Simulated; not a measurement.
Method: DFT PBE, scalar-relativistic, plane waves, PAW. Settings: cutoff 420 eV, Γ-centred meshes spaced at most about 0.3 Å⁻¹, and about 0.25 Å⁻¹ or finer for metals (2π included), Gaussian smearing. No spin polarisation.

Each guess is relaxed in cell and atoms at zero pressure, on a coarse mesh first where it starts far from rest and then on a converged one. The steps can't lower the symmetry of the start, but it can rise. Energies are static (0 K, no zero-point motion).

This guess for BiBr₃ isn't its lowest structure:

```cif
data_structure
_symmetry_space_group_name_H-M 'P 1'
_symmetry_Int_Tables_number 1
_cell_length_a 7.7501
_cell_length_b 7.7501
_cell_length_c 4.8824
_cell_angle_alpha 90.000
_cell_angle_beta 90.000
_cell_angle_gamma 90.000
_cell_volume 293.26
loop_
_atom_site_label
_atom_site_type_symbol
_atom_site_fract_x
_atom_site_fract_y
_atom_site_fract_z
_atom_site_occupancy
Bi1 Bi 0.00000 0.50000 0.00000 1
Bi2 Bi 0.50000 0.00000 0.00000 1
Br1 Br 0.22025 0.72025 0.50000 1
Br2 Br 0.77975 0.27975 0.50000 1
Br3 Br 0.27975 0.22025 0.50000 1
Br4 Br 0.72025 0.77975 0.50000 1
Br5 Br 0.50000 0.50000 0.00000 1
Br6 Br 0.00000 0.00000 0.00000 1
```

**Question.** What does it relax into?

**Answer.** P4/mbm at 36.7 Å³/atom → P4/mbm at 31.2 Å³/atom. Conventional cell: a = 7.276 Å, c = 4.707 Å. Bi is surrounded by 4 Br at 2.92 Å and 4 Br at 3.64 Å; around Br on a site of symmetry m2m lie 2 Bi at 2.92 Å and 5 Br at 3.45–3.59 Å; around Br on a site of symmetry 4/m lie 8 Br at 3.59 Å and 4 Bi at 3.64 Å.

```yaml
crystal:
  lattice:
    - [7.27629, 0.00000, 0.00000]
    - [0.00000, 7.27629, 0.00000]
    - [0.00000, 0.00000, 4.70721]
  atoms:
    - { symbol: Bi, position: [0.00000, 0.50000, 0.00000] }
    - { symbol: Bi, position: [0.50000, 0.00000, 0.00000] }
    - { symbol: Br, position: [0.16740, 0.66740, 0.50000] }
    - { symbol: Br, position: [0.83260, 0.33260, 0.50000] }
    - { symbol: Br, position: [0.33260, 0.16740, 0.50000] }
    - { symbol: Br, position: [0.66740, 0.83260, 0.50000] }
    - { symbol: Br, position: [0.50000, 0.50000, 0.00000] }
    - { symbol: Br, position: [0.00000, 0.00000, 0.00000] }
```

**Question.** Compare it with the lowest BiBr₃ structure at this level.

**Answer.** It lies 0.47 eV/atom above the lowest of the 5 forms computed, a structure that the Crystallography Open Database (COD) lists. Space group C2/m (No. 12), monoclinic, a = 7.396 Å, b = 12.829 Å, c = 7.700 Å, β = 108.3°. Bi has 6 Br at 2.91 Å; Br on a site of symmetry m has 2 Bi at 2.91 Å; Br on a site of symmetry 1 has 2 Bi at 2.91 Å. That form has 43.4 Å³/atom and a gap of 2.89 eV on its mesh; the guess's end has none. Counting Br atoms around Bi (those within 1.25 times the shortest such distance or 1.15 times the sum of covalent radii; a plus sign parts nearer from farther groups), the guess's end has Bi 4+4 and the lowest form has Bi 6.

No dispersion correction is applied, so the spacing and binding between layers, chains or molecules are poorly described (C2/m, P4/mbm), and this can change margins and order among such cells. Spin–orbit coupling, which can matter for Bi, is left out. Kohn–Sham gaps at this level usually fall short of measured ones. The missing spin–orbit coupling can work the other way here. The zero gap of P4/mbm may come from the functional, which often closes small gaps. Some structure types and database cells were kept out of the candidates from the start, so a known form may be missing.
